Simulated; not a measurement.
HfO2: Ta on a Hf site

All numbers below come from DFT PBE, scalar-relativistic, plane waves, PAW. (420 eV cutoff, 2×2×2 k-mesh, shifted by half a step, Gaussian smearing of 0.01 eV, collinear spin in charge 0 alone)

Host crystal, relaxed:

```xyz
12
Lattice="5.2938 0.0000 0.0000 0.0000 5.0692 0.0000 0.0000 0.0000 5.1010" Properties=species:S:1:pos:R:3 pbc="T T T"
Hf    0.1727    1.3499    1.2242
Hf    2.4742    1.3499    3.7746
Hf    2.8196    3.7194    1.2242
Hf    5.1211    3.7194    3.7746
O     1.9343    0.3427    1.9544
O     0.7126    0.3427    4.5049
O     3.8602    2.3461    2.4988
O     4.0806    2.3461    5.0492
O     1.4336    2.7231    5.0492
O     1.2133    2.7231    2.4988
O     4.5812    4.7266    1.9544
O     3.3595    4.7266    4.5049
```

Supercell of 48 atoms, rows in host cell vectors: 1 -1 -1; -1 -1 1; -1 1 -1. Atoms relax at the host's cell, keeping the symmetry that the supercell leaves at the site. The cell is small, so energies carry finite-size errors of tenths of an eV. The host's Kohn–Sham gap is 4.36 eV. Atoms are taken from and returned to the elements' standard states. Charged cells are corrected for image charges with the computed static dielectric tensor (mean 24.2) and aligned with the host's potential at far atoms (alignment terms reach 0.21 eV). No band-filling term is added, and the Fermi level counts from the host's valence band top.

Spin-orbit coupling is left out, which matters for the bands and energies of heavy elements.

Defect: Ta on a Hf site at (0.033, 0.266, 0.240) of the host cell.

What is the formation energy of the neutral defect?

3.43 eV.

Does the neutral defect carry a moment, and how do its surroundings relax?

It changes the cell's moment by 1.00 μB. The nearest neighbours before are 1 O at 2.04 Å, 1 O at 2.13 Å, 1 O at 2.14 Å, 1 O at 2.15 Å, 1 O at 2.16 Å, 1 O at 2.26 Å, 1 O at 2.28 Å; after relaxation the atoms near the site are 1 O at 2.02 Å, 2 O at 2.10 Å, 1 O at 2.12 Å, 1 O at 2.14 Å, 1 O at 2.20 Å, 1 O at 2.27 Å; the largest move is 0.06 Å.

Charges +1, 0, -1 were computed. Which is stable where in the gap?

Among the charges computed the stable one is +1 at the valence band top, changing to 0 at 3.65 eV, changing to -1 at 4.07 eV. Levels between neighbouring charges: (+1/0) 3.65 eV, (0/-1) 4.07 eV.

Cost: 7 of the runs behind this took 5.4 s to 7.3 min of wall time each (median 50 s), on 1 to 4 threads of Arm Neoverse V2 or Intel Xeon 6975P-C (Granite Rapids), where recorded. For example: PBE single point, 50 s on 4 threads; PBE relaxation (3 runs), 2.6 to 7.3 min each on 4 threads. Launch command of the longest: `dft run input.yaml --threads 4 --pin off --max-ram 10240MiB --backend cpu --events-out ev --progress --plain --runs-dir out`. The times give a sense of scale, and aren't a controlled comparison. Some machines were shared, and the program was a development build.
